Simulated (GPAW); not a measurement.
Crystal: InBi.

```
CELL_PARAMETERS angstrom
4.95890 0.00000 0.00000
0.00000 4.95890 0.00000
0.00000 0.00000 4.83960
ATOMIC_POSITIONS crystal
Bi 0.50000 0.00000 0.60820
Bi 0.00000 0.50000 0.39180
In 0.50000 0.50000 0.00000
In 0.00000 0.00000 0.00000
```

```yaml
Program: GPAW 26.7.0
Task: relaxation of cell and atoms
Functional: PBEsol
Potentials_or_basis: PAW data sets generated in the run's folder for this functional
Cutoff: 600 eV
Basis: pw
k_mesh: 4 × 4 × 4
Occupations: fermi-dirac, width 0.05 eV
Spin: no spin polarisation
```

At the start: pressure -0.8 GPa; volume 29.75 Å³/atom.

Q: How do energy, volume and symmetry change on relaxing?

A: Over 13 steps the energy falls by 3.9 meV/atom and the volume is 28.94 Å³/atom (-2.7 %); space group P4/nmm (No. 129, to 0.05 Å).

Step by step:
| step | energy change (eV) | largest force (eV/Å) | pressure (GPa) | volume (Å³) |
| --- | --- | --- | --- | --- |
| 1 | 0.0000 | 0.0256 | -0.83 | 119.01 |
| 2 | -0.0007 | 0.0285 | -0.78 | 118.87 |
| 3 | -0.0022 | 0.0341 | -0.69 | 118.60 |
| 4 | -0.0039 | 0.0418 | -0.55 | 118.22 |
| 5 | -0.0055 | 0.0507 | -0.37 | 117.76 |
| 6 | -0.0069 | 0.0596 | -0.18 | 117.25 |
| 7 | -0.0079 | 0.0667 | 0.01 | 116.74 |
| 8 | -0.0087 | 0.0703 | 0.17 | 116.28 |
| 9 | -0.0095 | 0.0688 | 0.29 | 115.89 |
| 10 | -0.0107 | 0.0609 | 0.35 | 115.61 |
| 11 | -0.0124 | 0.0453 | 0.32 | 115.49 |
| 12 | -0.0143 | 0.0222 | 0.20 | 115.54 |
| 13 | -0.0156 | 0.0063 | 0.00 | 115.75 |

Final structure:
```xyz
4
Lattice="4.9595 0.0000 0.0000 0.0000 4.9595 0.0000 0.0000 0.0000 4.7061" Properties=species:S:1:pos:R:3 pbc="T T T"
Bi    2.4797    0.0000    2.8090
Bi    0.0000    2.4797    1.8971
In    2.4797    2.4797    0.0000
In    0.0000    0.0000    0.0000
```

Caveat: the k mesh is coarse; the real-space grid changes only in steps as the cell moves.

Run time: the PBEsol cell relaxation behind this (4 atoms in its input) took 9.3 min of wall time on one thread of Arm Neoverse V2. The host was shared, so the time is rough.
